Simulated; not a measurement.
## Defect calculation, host ZrS₂

Level of theory: DFT PBE, scalar-relativistic, plane waves, PAW. Run with 420 eV cutoff, 2×2×2 k-mesh, shifted by half a step, Gaussian smearing of 0.01 eV, collinear spin in charge +1, -1 alone.

Host crystal, relaxed:

```
Zr S
1.0
     3.68521    0.00000    0.00000
    -1.84260    3.19148    0.00000
     0.00000    0.00000    6.75791
Zr S
1 2
Direct
  0.00000 0.00000 0.00000
  0.66667 0.33333 0.78568
  0.33333 0.66667 0.21432
```

Supercell of 27 atoms, rows in host cell vectors: 1 -1 1; 1 2 1; -2 -1 1. Atoms relax at the host's cell from a start displaced at random by 0.05 Å near the defect, so other minima may exist. The cell is small, so energies carry finite-size errors of tenths of an eV. The host's Kohn–Sham gap is 1.14 eV. Atoms are taken from and returned to the elements' standard states. Charged cells are corrected for image charges with the computed static dielectric tensor (mean 36.6) and aligned with the host's potential at far atoms (alignment terms reach 0.20 eV; the program doubts the alignment in some charges, where it is up to 0.20 eV). No band-filling term is added, and the Fermi level counts from the host's valence band top.

Spin-orbit coupling is left out, which matters for the bands and energies of heavy elements. Starting moments were lost in some runs.

The defect is a foreign atom on a Zr site at (0.000, 0.000, 0.000) of the host cell.

| charge | E_f at the valence band top (eV) | over the neutral state (eV) | moment (μB) | largest move (Å) | atoms near the site |
| --- | --- | --- | --- | --- | --- |
| +1 | -0.01 | 0.02 | 0.00 | 0.02 | 6 S at 2.56 Å |
| 0 | -0.03 | 0.00 | 0.00 | 0.02 | 6 S at 2.56 Å |
| -1 | 1.21 | 1.24 | 0.50 | 0.02 | 6 S at 2.56 Å |

Among the charges computed the stable one is 0 at the valence band top and stays so across the gap. In charge +1, -1 the extra carrier would gain by moving to a band edge of the host, so it isn't bound in the gap. In charge +1, -1 the cell has partly filled bands: a level of the defect may be part filled, the carrier may sit in the host's bands, or levels may cross between the k points, so transitions that involve it are doubtful. Without the alignment that the program doubts, the level (+1/0) would lie at 0.06 eV, inside the gap, so these runs don't decide whether the defect changes charge there. Fractional moments come from partly filled bands of the small cell.

**Question.** Which element is it? Judge by the nearest distance in charge 0 and covalent radii.
A. Ba
B. Hf
C. K
D. C
E. N

**Answer.** B. The nearest neighbour is S at 2.56 Å, and the summed covalent radii with S are 3.20 Å for Ba, 1.81 Å for C, 2.80 Å for Hf, 3.08 Å for K, 1.76 Å for N, so Hf fits best. Bonds can miss such sums by a tenth of an ångström or more.

Cost: 4 runs of about 43 core-minutes in all, on Arm Neoverse V1 (shared hosts).